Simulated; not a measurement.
# SiO2 (Ima2): notebook

One crystal, SiO2, is run at these levels: LDA, r2SCAN; tasks: band structure.

All numbers are computed with an electronic-structure code; they aren't measurements. Logs are shortened: lines on timing, memory, paths and dates and some standing lists are left out, and cuts for length are marked.

### Step 1. Starting point

It takes space group Ima2 (No. 46, orthorhombic). Conventional cell: a = 10.217 Å, b = 7.958 Å, c = 4.957 Å, α = 90.00°, β = 90.00°, γ = 90.00°. Si (site symmetry 1) has 4 O at 1.61 to 1.62 Å as nearest neighbours. Around O (site symmetry 2) lie 2 Si at 1.61 Å. O (site symmetry m) has 2 Si at 1.62 Å as nearest neighbours. Around O (site symmetry 1) lie 2 Si at 1.62 Å.

### Step 2. Band structure, LDA

input.yaml reads:

```yaml
crystal:
  lattice:
    - [-5.1085, 3.97895, 2.47825]
    - [5.1085, -3.97895, 2.47825]
    - [5.1085, 3.97895, -2.47825]
  atoms:
    - { symbol: Si, position: [0.1434, 0.89817, 0.04157] }
    - { symbol: Si, position: [0.8566, 0.10183, 0.95843] }
    - { symbol: Si, position: [0.1434, 0.60183, 0.74523] }
    - { symbol: Si, position: [0.8566, 0.39817, 0.25477] }
    - { symbol: O, position: [0.90569, 0.90569, 0.0] }
    - { symbol: O, position: [0.90569, 0.40569, 0.5] }
    - { symbol: O, position: [0.0339, 0.70843, 0.82547] }
    - { symbol: O, position: [0.88296, 0.20843, 0.17453] }
    - { symbol: O, position: [0.12464, 0.7359, 0.23008] }
    - { symbol: O, position: [0.50582, 0.89456, 0.76992] }
    - { symbol: O, position: [0.12464, 0.39456, 0.88874] }
    - { symbol: O, position: [0.50582, 0.2359, 0.11126] }
hamiltonian:
  xc: lda
  pseudopotentials: { kind: paw }
kpoints:
  mp_grid: { grid: [6, 6, 6] }
  band_path:
    path:
      - [[0.0, 0.0, 0.0], [-0.3088360411, -0.3088360411, 0.3088360411], [-0.4071693623, -0.21050272, 0.21050272], [-0.5, 0.0, 0.0], [-0.25, -0.25, -0.25], [0.0, -0.5, 0.0], [0.3088360411, -0.6911639589, -0.3088360411], [0.5, -0.5, -0.5], [0.0, 0.0, 0.0], [-0.4016666788, 0.4016666788, -0.4016666788], [0.0, 0.0, -0.5], [-0.25, -0.25, -0.25]]
      - [[-0.5928306377, 0.21050272, -0.21050272], [-0.4016666788, 0.4016666788, -0.4016666788]]
      - [[0.4016666788, -0.4016666788, -0.5983333212], [0.5, -0.5, -0.5]]
    npoints: 10
scf:
  occupations: { method: fermi_dirac, width: 0.05 }
  n_extra_bands: 30
output:
  forces: true
  stress: true
  eigenvalues: true
  fatbands: true
```

Potentials or basis: built-in PAW.

The run is started by

```console
$ dft run input.yaml --threads 4 --pin off --max-ram 11264MiB --backend cpu --events-out ev --progress --plain --runs-dir out
```

What it wrote:

```text
Warning: RAYON_NUM_THREADS=4 ignored (pool sized by the plan → 4); use --threads N
scf.n_extra_bands = 30 over 32 filled bands (N_el = 64.0): the run solves 62 bands
Engine: dft, aarch64-unknown-linux-gnu
Pseudopotentials: kind: paw
Pseudopotential: Si, paw, valence charge 4, recommended cutoff 420 eV (normal), Si.paw
Pseudopotential: O, paw, valence charge 6, recommended cutoff 420 eV (normal), O.paw
Functional definition: SPW92
  exchange = slater_x
  correlation = pw_c
Crystal: 12 atoms, lattice volume = 201.496 Å³
Basis set: ecut = 420 eV, 3965 PW (Γ)
Bands: 62, of which v1, the nominal top of the filled ones, is band 32 counted from 1 (31 counted from 0)
Symmetry: 4 space group operations
Space group: Ima2 (ITA 46), of the structure as read, at distance tolerance 5.9e-5 Å
k-points: 46 of 216 (time reversal used)
Non-local potential: Si, projectors of the file, l = 0: 2, l = 1: 2, l = 2: 2
Non-local potential: O, projectors of the file, l = 0: 2, l = 1: 2, l = 2: 1
PAW form: soft (Blöchl's): semilocal exchange-correlation on the pseudo side does not see the compensation charge
PAW frozen core: Si, regenerated for the run's functional, and the local potential with it (the file was generated under x = pbe(κ = 0.804, μ = 0.2195149727645171), c = pbe(β = 0.06672455060314922))
PAW frozen core: O, regenerated for the run's functional, and the local potential with it (the file was generated under x = pbe(κ = 0.804, μ = 0.2195149727645171), c = pbe(β = 0.06672455060314922))
PAW one-centre angular grid: Si, 110 points (default); XC on 64 Gauss nodes
PAW one-centre angular grid: O, 110 points (default); XC on 64 Gauss nodes
Initial density: superposition of atomic densities (neutral atoms: chi_scale 0, normalization atom), corrected by the library's trained network
Initial wavefunctions: pseudopotential atomic-orbital guess
Functional: x = slater, c = lda
SCF iter   1: F=—  HF=-6890.556498 eV  |F-HF|=—  |Δ(HF+E_count)|=         —  Δρ=1.13e-2  dr2=2.34e-1  ethr=1.77e-3  ⟨swp⟩=6.5  Hψ=14803  notcnv=0  defer=700
preconditioner: auto → Resta (q_TF=auto, 2.254 Å⁻¹)  ε∞=2.2  [insulator: Δε(μ)=5.512 eV  Ē_g=18.823 eV  σ=0.050 eV  W_gap=1.00  n_scr=44 (ndim 8)  ℏωp=20.9 eV  f_vac=0.319  D(μ)=0.00/eV (n_scr^D=0)  ε∞_Penn≈2.2  vacuum switching on, ρ_ref=2.6e-2 e/Å³]
SCF iter   2: F=—  HF=-6890.495398 eV  |F-HF|=—  |Δ(HF+E_count)|=   6.11e-2  Δρ=3.49e-3  dr2=8.12e-3  ethr=3.65e-4  ⟨swp⟩=2.9  Hψ=4984  notcnv=0  defer=1043
SCF iter   3: F=—  HF=-6890.494043 eV  |F-HF|=—  |Δ(HF+E_count)|=   1.36e-3  Δρ=1.36e-3  dr2=2.22e-3  ethr=1.27e-5  ⟨swp⟩=2.0  Hψ=3229  notcnv=0  defer=1043
SCF iter   4: F=—  HF=-6890.493733 eV  |F-HF|=—  |Δ(HF+E_count)|=   3.10e-4  Δρ=3.21e-4  dr2=1.33e-4  ethr=3.47e-6  ⟨swp⟩=2.6  Hψ=2766  notcnv=0  defer=1043
SCF iter   5: F=—  HF=-6890.493709 eV  |F-HF|=—  |Δ(HF+E_count)|=   2.37e-5  Δρ=5.89e-5  dr2=5.53e-6  ethr=2.08e-7  ⟨swp⟩=2.2  Hψ=3104  notcnv=0  defer=1043
SCF iter   6: F=—  HF=-6890.493627 eV  |F-HF|=—  |Δ(HF+E_count)|=   8.21e-5  Δρ=1.45e-5  dr2=3.18e-7  ethr=8.64e-9  ⟨swp⟩=2.1  Hψ=3746  notcnv=0  defer=1043
SCF iter   7: F=-6890.493627 eV  HF=-6890.493627 eV  |F-HF|=3.70e-9  |Δ(HF+E_count)|=   2.58e-8  Δρ=2.06e-6  dr2=6.57e-9  ethr=1.56e-10  ⟨swp⟩=15.0  Hψ=19267  notcnv=0
SCF 1 converged in 7 iterations: F = -6890.493627 eV  dr2 = 6.57e-9
NSCF: frozen V_eff on 133 k-points
SCF converged after 7 iterations
Free energy (F): -6890.493627 eV
Harris-Foulkes:  -6890.493627 eV  (|F-HF|=3.70e-9)
Internal energy: -6890.493627 eV  (E = F + TS)
E sigma→0 (E₀):  -6890.493627 eV
Fermi energy:    2.519429 eV
--- Per-component energies (eV) ---
  E_band       = -457.886415
  E_kinetic    = 1598.443559
  E_local      = -5709.102154  (includes V_loc(G=0)·N_el)
  E_nonlocal   = 501.057307
  E_hartree    = 2203.667717
  E_xc         = -802.267532
  E_vxc        = -938.774004  (∫ρ·V_xc dr)
  E_paw        = -3131.125470  (= ΣΔE_a)
  E_vpaw       = -316.870257  (= ΣTr[D̂ρ^β])
  E_aug_tail   = 0.021140  (compensation charges beyond the density's cutoff)
  E_ewald      = -1552.300889
  E_core_change = 1.112695  (= ΣΔE_core)
  E_smearing   = -0.000000  (= −TS)
  E_closure    = 0.000000  (closes the sum)
  Σ components = -6890.493627   (vs F -6890.493627, Δ=0.00e0)
--- Forces (eV/Å), atoms counted from 1 ---
  atom   1  Si     0.13757098    -0.09835065     0.01318011
  atom   2  Si    -0.13757098     0.09835065     0.01318011
  atom   3  Si    -0.13757098    -0.09835065     0.01318011
  atom   4  Si     0.13757098     0.09835065     0.01318011
  atom   5  O      0.00000000    -0.00000000     0.44673279
  atom   6  O      0.00000000    -0.00000000     0.44673279
  atom   7  O      0.00000000     0.08698940    -0.00910670
  atom   8  O      0.00000000    -0.08698940    -0.00910670
  atom   9  O     -0.03758897    -0.22440743    -0.23198954
  atom  10  O      0.03758897     0.22440743    -0.23198954
  atom  11  O      0.03758897    -0.22440743    -0.23198954
  atom  12  O     -0.03758897     0.22440743    -0.23198954
  max |Σ_I F_I| component: 1.45e-5 eV/Å
--- Stress (GPa, compression-positive) ---
       -2.253002       0.000000       0.000000
        0.000000      -1.730725       0.000000
        0.000000       0.000000      -2.862123
  P = ⅓ Tr σ = -2.2819 GPa (-22.819 kbar)
--- Band table (eV; the first three rows and the last of 46) ---
  k-point 0: bands = ["-19.5373", "-18.5357", "-18.0322", "-17.9818", "-17.4306", "-17.3665", "-17.3506", "-17.3037", "-8.5351", "-8.3096", "-7.8557", "-5.9937", "-5.9336", "-5.6338", "-5.6245", "-5.0962", "-3.9142", "-3.2329", "-2.9585", "-2.7179", "-2.3927", "-2.2592", "-2.2034", "-2.0365", "-1.8763", "-1.6718", "-1.6313", "-1.4515", "-1.2429", "-1.0890", "-0.8243", "-0.6619", "5.2466", "8.6942", "8.7062", "8.7632", "8.8463", "9.1453", "9.1861", "9.2821", "9.4554", "10.2871", "10.4693", "10.6234", "10.7348", "11.2421", "12.0716", "12.0827", "12.5364", "12.6740", "12.8294", "13.0363", "13.1480", "13.8242", "13.9660", "14.2271", "14.7213", "14.9431", "15.0177", "15.0408", "15.3396", "16.0234"]
  k-point 1: bands = ["-19.5059", "-18.6285", "-18.1039", "-17.8508", "-17.4189", "-17.3734", "-17.3440", "-17.3056", "-8.7293", "-8.3176", "-7.6075", "-6.0258", "-5.8964", "-5.6515", "-5.5919", "-5.1437", "-3.8945", "-3.2470", "-2.9523", "-2.7169", "-2.4135", "-2.3053", "-2.2538", "-2.0455", "-1.8883", "-1.6912", "-1.6659", "-1.3767", "-1.2631", "-1.0448", "-0.8151", "-0.6304", "5.4170", "8.2073", "8.7297", "8.7335", "8.7876", "9.1228", "9.2370", "9.5692", "9.6961", "10.0318", "10.4051", "10.6955", "10.8713", "11.3167", "11.9813", "12.1127", "12.2626", "12.4571", "12.9403", "13.2203", "13.5676", "13.6593", "13.9090", "14.0318", "14.7976", "14.9168", "14.9389", "15.1776", "15.4728", "16.1192"]
  k-point 2: bands = ["-19.4265", "-18.8075", "-18.1332", "-17.7323", "-17.3864", "-17.3805", "-17.3373", "-17.3117", "-8.9802", "-8.3131", "-7.2546", "-6.1042", "-5.8136", "-5.6617", "-5.5301", "-5.2673", "-3.8438", "-3.2836", "-2.9228", "-2.7048", "-2.5930", "-2.4037", "-2.2074", "-2.0724", "-1.9077", "-1.7686", "-1.6710", "-1.3381", "-1.2128", "-1.0222", "-0.7541", "-0.5817", "5.8703", "7.4628", "8.6309", "8.7240", "8.8274", "9.2482", "9.2749", "9.6706", "9.8240", "9.9839", "10.3799", "10.7429", "11.0528", "11.3901", "11.6659", "12.0440", "12.1249", "12.5011", "13.1245", "13.2407", "13.4439", "13.6176", "13.8433", "14.3134", "14.6774", "14.9354", "15.0414", "15.4206", "15.8036", "15.9899"]
  k-point 45: bands = ["-19.1356", "-19.0559", "-18.5209", "-17.4061", "-17.3686", "-17.3388", "-17.3297", "-17.3139", "-9.6006", "-7.6687", "-6.7182", "-6.5220", "-6.0337", "-5.6731", "-5.4911", "-5.0785", "-3.7341", "-3.5284", "-2.9347", "-2.8184", "-2.5374", "-2.4983", "-2.3627", "-2.1186", "-1.8510", "-1.7998", "-1.6075", "-1.4242", "-1.3756", "-0.9605", "-0.4889", "-0.4659", "7.1020", "7.1881", "7.8818", "8.0560", "8.6798", "8.9426", "9.7031", "10.0529", "10.1005", "10.2052", "10.3181", "10.6251", "11.3619", "11.4708", "11.5037", "11.5951", "12.4399", "12.6490", "12.7269", "12.8768", "13.2625", "13.2780", "14.1503", "14.4098", "14.5745", "14.9943", "15.2070", "15.3987", "15.5346", "15.9488"]
```

Run time: 77 s. Hardware: 4 threads of Arm Neoverse V1, shared host; peak memory 1.1 GiB.

Results:

```
Free energy             : -6890.4936 eV
Pressure                : -2.3 GPa
Largest force           : 0.447 eV/Å
Band gap on the k mesh  : 5.62 eV, indirect (least direct gap 5.91 eV)
Band gap along the path : 5.62 eV, indirect (least direct gap 5.91 eV)
```

Forces in eV/Å, atoms in the order of the input:
```
Si   0.138 -0.098  0.013
Si  -0.138  0.098  0.013
Si  -0.138 -0.098  0.013
Si   0.138  0.098  0.013
O    0.000  0.000  0.447
O    0.000  0.000  0.447
O    0.000  0.087 -0.009
O    0.000 -0.087 -0.009
O   -0.038 -0.224 -0.232
O    0.038  0.224 -0.232
O    0.038 -0.224 -0.232
O   -0.038  0.224 -0.232
```

Levels at the corners of the path, in eV from the valence-band top:
| point | band 30 | band 31 | band 32 | band 33 | band 34 | band 35 |
| --- | --- | --- | --- | --- | --- | --- |
| Γ | -0.71 | -0.45 | -0.28 | 5.62 | 9.07 | 9.08 |
| X | -0.90 | -0.24 | -0.06 | 8.15 | 8.28 | 8.35 |
| L | -0.85 | -0.30 | -0.03 | 8.06 | 8.34 | 8.40 |
| T | -0.78 | -0.47 | 0.00 | 7.86 | 8.50 | 8.70 |
| W | -0.91 | -0.17 | -0.17 | 8.25 | 8.25 | 8.67 |
| R | -0.90 | -0.17 | -0.17 | 7.97 | 7.97 | 8.86 |
| X1 | -0.90 | -0.24 | -0.06 | 8.15 | 8.28 | 8.35 |
| Z | -0.58 | -0.11 | -0.09 | 7.48 | 7.57 | 8.26 |
| Γ | -0.71 | -0.45 | -0.28 | 5.62 | 9.07 | 9.08 |
| Y | -0.61 | -0.19 | -0.08 | 7.43 | 7.58 | 7.89 |
| S | -0.71 | -0.32 | -0.19 | 6.68 | 7.31 | 8.98 |
| W | -0.91 | -0.17 | -0.17 | 8.25 | 8.25 | 8.67 |
| L1 | -0.85 | -0.30 | -0.03 | 8.06 | 8.34 | 8.40 |
| Y | -0.61 | -0.19 | -0.08 | 7.43 | 7.58 | 7.89 |
| Y1 | -0.61 | -0.19 | -0.08 | 7.43 | 7.58 | 7.89 |
| Z | -0.58 | -0.11 | -0.09 | 7.48 | 7.57 | 8.26 |

Caveat: the pressure holds a Pulay correction of +0.6 GPa for the finite cutoff; the PAW data sets come from PBE, with cores solved anew for the run's functional, which leaves a small shift of forces and pressure.

### Step 3. Band structure, r2SCAN

input.yaml: that of step 2 with these lines changed.

```diff
@@ -19,3 +19,3 @@
 hamiltonian:
-  xc: lda
+  xc: r2scan
   pseudopotentials: { kind: paw }
@@ -36,2 +36,2 @@
   eigenvalues: true
-  fatbands: true
+  fatbands: false
```

Potentials or basis: built-in PAW.

The run is started by

```console
$ dft run input.yaml --threads 4 --pin off --max-ram 11264MiB --backend cpu --events-out ev --progress --plain --runs-dir out
```

What it wrote:

```text
Warning: RAYON_NUM_THREADS=4 ignored (pool sized by the plan → 4); use --threads N
scf.n_extra_bands = 30 over 32 filled bands (N_el = 64.0): the run solves 62 bands
[... 2 set-up lines as earlier in the session ...]
Pseudopotential: Si, paw, valence charge 4, recommended cutoff 500 eV (meta_gga), Si.paw
Pseudopotential: O, paw, valence charge 6, recommended cutoff 500 eV (meta_gga), O.paw
Functional definition: r2SCAN
  parameter k0 = 0.174
  parameter k1 = 0.065
  parameter a1 = 4.9479
  exchange = r2scan_x(k0 = k0, k1 = k1, a1 = a1)
  correlation = r2scan_c
Crystal: 12 atoms, lattice volume = 201.496 Å³
Basis set: ecut = 500 eV, 5089 PW (Γ), exchange–correlation on 216×216×216 points (64 copies of the dense FFT grid, shifted against one another)
Bands: 62, of which v1, the nominal top of the filled ones, is band 32 counted from 1 (31 counted from 0)
[... 2 set-up lines as earlier in the session ...]
k-points: 46 of 216 (time reversal used)
[... 1 set-up line as earlier in the session ...]
[... 34 lines left out ...]
  E_paw        = -3366.698513  (= ΣΔE_a)
  E_vpaw       = -317.116614  (= ΣTr[D̂ρ^β])
  E_aug_tail   = 0.008366  (compensation charges beyond the density's cutoff)
  E_vtau       = 67.101476  (kinetic-family band-sum trace: ∫τ·v_τ [+ j·A + Jᵃ·Aᵃ] dr)
  E_ewald      = -1552.300889
  E_core_change = -0.561259  (= ΣΔE_core)
  E_smearing   = -0.000000  (= −TS)
  E_closure    = -0.000000  (closes the sum)
  Σ components = -7120.067849   (vs F -7120.067849, Δ=0.00e0)
--- Forces (eV/Å), atoms counted from 1 ---
  atom   1  Si     0.18376328    -0.13689409     0.01084272
  atom   2  Si    -0.18376328     0.13689409     0.01084272
  atom   3  Si    -0.18376328    -0.13689409     0.01084272
  atom   4  Si     0.18376328     0.13689409     0.01084272
  atom   5  O      0.00000000     0.00000000     0.39789458
  atom   6  O      0.00000000     0.00000000     0.39789458
  atom   7  O      0.00000000    -0.00360828    -0.04803772
  atom   8  O      0.00000000     0.00360828    -0.04803772
  atom   9  O     -0.01114944    -0.15284589    -0.18576700
  atom  10  O      0.01114944     0.15284589    -0.18576700
  atom  11  O      0.01114944    -0.15284589    -0.18576700
  atom  12  O     -0.01114944     0.15284589    -0.18576700
  max |Σ_I F_I| component: 1.66e-5 eV/Å
--- Stress (GPa, compression-positive) ---
       -0.841579       0.000000       0.000000
        0.000000      -0.398942       0.000000
        0.000000       0.000000      -1.489818
  P = ⅓ Tr σ = -0.9101 GPa (-9.101 kbar)
--- Band table (eV; the first three rows and the last of 46) ---
  k-point 0: bands = ["-20.8658", "-19.8991", "-19.4092", "-19.3822", "-18.8588", "-18.8047", "-18.7913", "-18.7468", "-8.6893", "-8.4727", "-8.0184", "-6.1206", "-6.0680", "-5.7696", "-5.7575", "-5.2354", "-4.0557", "-3.3719", "-3.0750", "-2.8467", "-2.5066", "-2.3672", "-2.3072", "-2.1492", "-2.0064", "-1.8074", "-1.7526", "-1.5718", "-1.3699", "-1.2015", "-0.9467", "-0.7817", "5.9699", "9.5197", "9.5575", "9.7272", "9.9133", "10.1263", "10.1716", "10.2666", "10.5534", "11.3694", "11.5755", "11.5993", "11.8475", "12.1628", "13.2031", "13.3016", "13.8002", "13.8046", "14.0389", "14.0536", "14.2894", "14.9013", "15.1256", "15.4951", "15.9585", "16.0089", "16.0380", "16.3557", "16.6021", "17.1259"]
  k-point 1: bands = ["-20.8351", "-19.9864", "-19.4899", "-19.2471", "-18.8490", "-18.8110", "-18.7852", "-18.7487", "-8.8829", "-8.4779", "-7.7701", "-6.1540", "-6.0311", "-5.7864", "-5.7259", "-5.2821", "-4.0370", "-3.3854", "-3.0689", "-2.8442", "-2.5240", "-2.4144", "-2.3613", "-2.1599", "-2.0186", "-1.8141", "-1.7973", "-1.4955", "-1.3900", "-1.1623", "-0.9350", "-0.7497", "6.1438", "8.9941", "9.6274", "9.6863", "9.8158", "10.1548", "10.2489", "10.6023", "10.7287", "11.0417", "11.5092", "11.7773", "11.9273", "12.2663", "13.1403", "13.2723", "13.4348", "13.5625", "14.1736", "14.4847", "14.5376", "14.7541", "15.1448", "15.1652", "16.0050", "16.0309", "16.2037", "16.3199", "16.7170", "17.2949"]
  k-point 2: bands = ["-20.7575", "-20.1573", "-19.5207", "-19.1332", "-18.8216", "-18.8168", "-18.7792", "-18.7549", "-9.1293", "-8.4727", "-7.4143", "-6.2354", "-5.9497", "-5.7957", "-5.6648", "-5.4040", "-3.9891", "-3.4206", "-3.0373", "-2.8294", "-2.6977", "-2.5160", "-2.3194", "-2.1887", "-2.0349", "-1.8939", "-1.7977", "-1.4652", "-1.3331", "-1.1458", "-0.8697", "-0.7005", "6.6145", "8.2010", "9.6064", "9.7252", "9.7657", "10.2323", "10.3222", "10.6168", "10.9208", "11.0462", "11.4654", "11.8345", "12.0653", "12.5037", "12.7209", "13.2036", "13.2630", "13.5754", "14.2519", "14.3871", "14.6276", "14.8248", "15.0715", "15.4675", "15.8971", "16.0560", "16.2150", "16.6143", "17.0193", "17.1737"]
  k-point 45: bands = ["-20.4750", "-20.3963", "-19.8841", "-18.8407", "-18.8074", "-18.7741", "-18.7724", "-18.7582", "-9.7301", "-7.8323", "-6.8581", "-6.6820", "-6.1650", "-5.8047", "-5.6283", "-5.2156", "-3.8852", "-3.6498", "-3.0340", "-2.9358", "-2.6715", "-2.6103", "-2.4809", "-2.2444", "-1.9779", "-1.9075", "-1.7329", "-1.5494", "-1.4936", "-1.0919", "-0.6076", "-0.5846", "7.9295", "7.9555", "8.5733", "8.9361", "9.6654", "10.0233", "10.7414", "11.1659", "11.2472", "11.2497", "11.4660", "11.6705", "12.4623", "12.4858", "12.6347", "12.7416", "13.5525", "13.7573", "13.9027", "13.9708", "14.3292", "14.4301", "15.1863", "15.6841", "15.8826", "16.0897", "16.4263", "16.4723", "16.6927", "16.9119"]
```

bands.tsv:

```text
[... 159 lines left out ...]
```

It took 76 s on 4 threads of Arm Neoverse V1, shared host; peak memory 1.7 GiB.

Results:

| Quantity | Value |
| --- | --- |
| Free energy | -7120.0678 eV |
| Pressure | -0.9 GPa |
| Largest force | 0.398 eV/Å |
| Band gap on the k mesh | 6.47 eV, indirect (least direct gap 6.75 eV) |
| Band gap along the path | 6.47 eV, indirect (least direct gap 6.75 eV) |

Forces in eV/Å, atoms in the order of the input:
```
Si   0.184 -0.137  0.011
Si  -0.184  0.137  0.011
Si  -0.184 -0.137  0.011
Si   0.184  0.137  0.011
O    0.000  0.000  0.398
O    0.000  0.000  0.398
O    0.000 -0.004 -0.048
O    0.000  0.004 -0.048
O   -0.011 -0.153 -0.186
O    0.011  0.153 -0.186
O    0.011 -0.153 -0.186
O   -0.011  0.153 -0.186
```

Levels at the corners of the path, in eV from the valence-band top:
```csv
point,band 30,band 31,band 32,band 33,band 34,band 35
Γ,-0.70,-0.45,-0.28,6.47,10.02,10.06
X,-0.90,-0.23,-0.06,9.14,9.20,9.37
L,-0.85,-0.30,-0.03,9.08,9.20,9.43
T,-0.78,-0.46,0.00,8.83,9.40,9.77
W,-0.92,-0.17,-0.17,9.23,9.23,9.57
R,-0.90,-0.16,-0.16,8.89,8.89,9.92
X1,-0.90,-0.23,-0.06,9.14,9.20,9.37
Z,-0.59,-0.11,-0.08,8.43,8.46,9.07
Γ,-0.70,-0.45,-0.28,6.47,10.02,10.06
Y,-0.61,-0.18,-0.08,8.37,8.56,8.63
S,-0.71,-0.32,-0.18,7.61,8.10,10.07
W,-0.92,-0.17,-0.17,9.23,9.23,9.57
L1,-0.85,-0.30,-0.03,9.08,9.20,9.43
Y,-0.61,-0.18,-0.08,8.37,8.56,8.63
Y1,-0.61,-0.18,-0.08,8.37,8.56,8.63
Z,-0.59,-0.11,-0.08,8.43,8.46,9.07
```

Caveat: the PAW data sets come from PBE, with cores solved anew for the run's functional, which leaves a small shift of forces and pressure. r2SCAN opens gaps a little over a GGA but as a rule still falls short of measured ones.
